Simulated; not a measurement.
MnPt:

```xyz
2
Lattice="2.8300 0.0000 0.0000 0.0000 2.8300 0.0000 0.0000 0.0000 3.6600" Properties=species:S:1:pos:R:3 pbc="T T T"
Pt    1.4150    1.4150    1.8300
Mn    0.0000    0.0000    0.0000
```

Base run:

```yaml
Program: an electronic-structure code
Functional: PBE
Potentials_or_basis: built-in PAW
Cutoff: "420 eV (not typed: the program's choice for these potentials)"
k_mesh: 7 × 7 × 5
Occupations: fermi-dirac, width 0.05 eV
Spin: non-collinear spin, ferromagnetic start, spin-orbit coupling
Starting_moments: "[[0.0, 0.0, 0.0], [2.828, 2.828, 0.0]] μB"
```

Its results: band gap on the k mesh none (metal or under the smearing width); pressure 3.2 GPa; net moment 4.08 μB per cell.

The run is repeated on the same cell with these changes: functional from PBE to LDA; moments at the start from [0.0, 0.0, 0.0, 2.83, 2.83, 0.0] to [0.0, 0.0, 0.0, 4.0, 0.0, 0.0]. What comes out?

Band gap on the k mesh none (metal or under the smearing width); pressure -12.1 GPa; net moment 3.97 μB per cell.

Caveats: the thresholds are loose for stress; the PAW data sets come from PBE, with cores solved anew for the run's functional, which leaves a small shift of forces and pressure (some runs).

Wall time of the runs with 2 atoms in the input: LDA band structure with spin-orbit coupling, 56 s; PBE band structure with spin-orbit coupling, 62 s. They ran on one thread of Intel Xeon at 2.3 GHz. This isn't a like-for-like benchmark. The hosts were shared, and the program was a development build.
